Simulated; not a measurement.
# Where the states of BaGaGeH lie

```xyz
4
Lattice="4.3758 0.0000 0.0000 -2.1879 3.7896 0.0000 0.0000 0.0000 5.2687" Properties=species:S:1:pos:R:3 pbc="T T T"
Ba    0.0000    2.5264    0.0000
Ga    0.0000    0.0000    2.9009
Ge    2.1879    1.2632    2.3514
H     0.0000    0.0000    4.6523
```

The cell is COD entry 4124024, as deposited and not checked against the literature; nothing was relaxed.

No spin–orbit coupling, which matters for the heavy atoms here.

Computed with DFT, PBE, all-electron LAPW, scalar-relativistic.

Numerical set-up: a Γ-centred 8×8×6 k mesh, Fermi–Dirac smearing of 0.02 eV, basis error target 1 meV/atom, no spin polarisation.

States per eV and cell, averaged over 0.4 eV, from -9.8 to 3.6 eV, with energies (bin centres) from the valence-band top; empty bins are left out. The partial columns, the largest 4 alone, are projections on Löwdin-orthogonalised atomic shells (those that the program's projection atoms carry: the occupied ones and, for some elements, an empty d or f shell; other empty shells have no column), summed over atoms of an element. Weights on diffuse s and p shells depend on that basis and aren't pure angular character.

| E (eV) | total | Ge 4p | Ga 4p | Ge 4s | Ga 4s |
| --- | --- | --- | --- | --- | --- |
| -9.7 | 0.04 | 0.00 | 0.00 | 0.02 | 0.01 |
| -9.3 | 0.38 | 0.01 | 0.02 | 0.15 | 0.10 |
| -8.9 | 0.96 | 0.03 | 0.08 | 0.40 | 0.26 |
| -8.5 | 1.20 | 0.06 | 0.15 | 0.54 | 0.28 |
| -8.1 | 1.69 | 0.08 | 0.30 | 0.86 | 0.31 |
| -7.7 | 0.72 | 0.02 | 0.16 | 0.41 | 0.08 |
| -6.5 | 1.09 | 0.20 | 0.09 | 0.12 | 0.41 |
| -6.1 | 1.31 | 0.21 | 0.16 | 0.22 | 0.39 |
| -5.7 | 0.95 | 0.11 | 0.14 | 0.19 | 0.22 |
| -5.3 | 1.22 | 0.08 | 0.23 | 0.21 | 0.15 |
| -4.9 | 0.41 | 0.02 | 0.08 | 0.08 | 0.03 |
| -4.5 | 0.03 | 0.00 | 0.00 | 0.01 | 0.00 |
| -3.7 | 0.02 | 0.00 | 0.01 | 0.00 | 0.00 |
| -3.3 | 2.64 | 0.62 | 0.83 | 0.02 | 0.15 |
| -2.9 | 1.30 | 0.39 | 0.40 | 0.03 | 0.11 |
| -2.5 | 0.99 | 0.39 | 0.34 | 0.03 | 0.08 |
| -2.1 | 1.31 | 0.60 | 0.49 | 0.03 | 0.08 |
| -1.7 | 1.63 | 0.80 | 0.62 | 0.03 | 0.06 |
| -1.3 | 1.10 | 0.57 | 0.40 | 0.01 | 0.03 |
| -0.9 | 3.66 | 2.40 | 0.47 | 0.07 | 0.04 |
| -0.5 | 2.26 | 1.42 | 0.31 | 0.02 | 0.02 |
| -0.1 | 0.07 | 0.04 | 0.02 | 0.00 | 0.00 |
| 0.3 | 0.01 | 0.00 | 0.00 | 0.00 | 0.00 |
| 0.7 | 0.19 | 0.03 | 0.06 | 0.03 | 0.03 |
| 1.1 | 0.90 | 0.12 | 0.28 | 0.08 | 0.09 |
| 1.5 | 2.00 | 0.32 | 0.53 | 0.16 | 0.21 |
| 1.9 | 1.73 | 0.28 | 0.36 | 0.12 | 0.20 |
| 2.3 | 2.76 | 0.33 | 0.55 | 0.16 | 0.24 |
| 2.7 | 2.19 | 0.24 | 0.38 | 0.08 | 0.14 |
| 3.1 | 3.20 | 0.33 | 0.51 | 0.10 | 0.12 |
| 3.5 | 2.89 | 0.35 | 0.39 | 0.07 | 0.11 |

Question: Which of the resolved shells contributes most in the top eV of the valence band?

Answer: Ge 4p, with 64 % of all states there; Ga 4p follows with 13 %.

Timing: the run behind this (4 atoms in its input) took 3.8 min on one thread of Arm Neoverse V1, with a peak memory of 0.62 GiB. Launch command: `dft run input.yaml --threads 1 --pin off --max-ram 4096MiB --backend cpu --events-out ev --progress --plain --runs-dir out`. The host was shared, so the time is rough. The program was a development build.
